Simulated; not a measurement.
# ScAg: the relaxed cell by functional

The starting cell is an entry of the Crystallography Open Database (1962):

```
Sc Ag
1.0
     3.41200    0.00000    0.00000
     0.00000    3.41200    0.00000
     0.00000    0.00000    3.41200
Sc Ag
1 1
Direct
  0.50000 0.50000 0.50000
  0.00000 0.00000 0.00000
```

Atoms and cell were relaxed at zero pressure with plane-wave PAW DFT (one set of PAW datasets, made under PBE, for all functionals; 420 eV; 9×9×9 Γ-centred mesh, fermi-dirac occupations of width 0.100 eV; no spin polarisation, no spin-orbit coupling, no dispersion correction), keeping the symmetry (Pm-3m, No. 221).

Task: Which functional gives the smallest cell, and how wide is the spread?

Result: The relaxed conventional cells:

| functional | a (Å) | volume (Å³/atom) | formation energy (eV/atom) |
| --- | --- | --- | --- |
| LDA | 3.340 | 18.64 | -0.322 |
| PBEsol | 3.384 | 19.37 | -0.303 |
| PBE | 3.439 | 20.34 | -0.290 |
| the entry | 3.412 | 19.86 | – |

LDA gives the smallest volume and PBE the largest, 9.1 % more, the usual order, since LDA overbinds and PBE's gradient terms loosen the lattice. Against the entry's volume: LDA -6.2 %, PBEsol -2.5 %, PBE +2.4 %. No verdict is drawn from this: the entry is old or was flagged in a check, so the entry may be off as well as the functionals. The formation energies span 0.03 eV an atom, lowest under LDA.

Caveats: each relaxation keeps the start's symmetry, so a distorted cell may lie lower; computed cells are at 0 K with fixed nuclei, while the entry holds thermal expansion, often some tenths of a per cent in volume and more in soft crystals; formation energies are at zero smearing against the elements' usual phases under the same functional, gases as free molecules, uncorrected.

Timing: 4 timed runs behind this (inputs of 2 atoms) needed 3.5 to 5.1 s of wall time each, on 2 threads of Arm Neoverse V2. Launch command: `dft run input.yaml --threads 2 --pin off --max-ram 5632MiB --backend cpu --events-out ev --progress --plain --runs-dir out`. The hosts were shared with other jobs. The program was a development build.
